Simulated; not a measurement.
The calculation used DFT PBE, scalar-relativistic, plane waves, PAW. All cells share a 420 eV cutoff and Γ-centred k meshes spaced about 0.3 Å⁻¹ or finer (0.25 for metals, 2π included). No spin polarisation. Cell and atoms relax within the symmetry of the start, first on a coarse mesh.

One candidate of a structure search for YbIr2 was built on the sites of a database cell of VAu2 (Cmcm), with a guessed size:

```cif
data_structure
_symmetry_space_group_name_H-M 'Cmcm'
_symmetry_Int_Tables_number 63
_cell_length_a 8.5908
_cell_length_b 4.7692
_cell_length_c 4.7449
_cell_angle_alpha 90.000
_cell_angle_beta 90.000
_cell_angle_gamma 90.000
_cell_volume 194.41
loop_
_atom_site_label
_atom_site_type_symbol
_atom_site_symmetry_multiplicity
_atom_site_Wyckoff_symbol
_atom_site_fract_x
_atom_site_fract_y
_atom_site_fract_z
_atom_site_occupancy
Yb1 Yb 4 c 0.00000 0.71834 0.75000 1
Ir1 Ir 8 g 0.83857 0.22112 0.75000 1
```

Question: What does it relax into?

Answer: It goes from Cmcm at 16.2 Å³/atom to Cmcm at 19.7 Å³/atom. Conventional cell: a = 9.856 Å, b = 5.203 Å, c = 4.600 Å. Yb has 4 Ir at 2.83–2.93 Å, 4 Ir at 3.22 Å and 4 Yb at 3.44–3.50 Å; around Ir lie 6 Ir at 2.66–2.68 Å, 2 Yb at 2.83–2.93 Å and 2 Yb at 3.22 Å.

```
CELL_PARAMETERS angstrom
4.92802 -2.60152 0.00000
4.92802 2.60152 0.00000
0.00000 0.00000 4.59968
ATOMIC_POSITIONS crystal
Yb 0.24613 0.75387 0.25000
Yb 0.75387 0.24613 0.75000
Ir 0.64940 0.90896 0.25000
Ir 0.09104 0.35060 0.25000
Ir 0.35060 0.09104 0.75000
Ir 0.90896 0.64940 0.75000
```

Question: How far does this end lie above the lowest YbIr2 cell of the search, and what is that cell?

Answer: It lies 300 meV/atom above the lowest cell, into which a cell as deposited in COD also relaxes. That cell is of the cubic Laves (C15) type. Space group Fd-3m (No. 227), cubic, a = 7.551 Å. Yb has 12 Ir at 3.13 Å and 4 Yb at 3.27 Å; Ir is surrounded by 6 Ir at 2.67 Å and 6 Yb at 3.13 Å. Counting all near atoms (those within 1.25 times the shortest distance at each site; a plus sign parts nearer from farther groups), the guess's end has Yb 4+8, Ir 8+2 and the lowest cell has Yb 16, Ir 6+6. The lowest cell has 17.9 Å³/atom and no gap on its mesh; the guess's end has none either.

Spin–orbit coupling, which can matter for Ir, is left out. A magnetic state wasn't ruled out in cells without spin, among them Cmcm, Fd-3m. The 4f shell of Yb is treated without a Hubbard U. Trial moments fell under 0.15 μB along the way in Cmcm; another start might hold them. The guess's end is held by its symmetry and can be a saddle point. Forms with larger cells weren't tried and may lie lower. Some structure types and database cells were kept out of the candidates from the start, so a known form may be missing.

Wall times with 6 atoms in the input, where recorded: PBE cell relaxation (5 runs), 66 s to 7.3 min each; PBE single point, 84 s. They ran on one thread of Arm Neoverse V1. Launch command: `dft run input.yaml --threads 1 --pin off --max-ram 2560MiB --backend cpu --events-out ev --progress --plain --runs-dir out`. Each time covers all that its run computed. The hosts were shared, and the program was a development build.
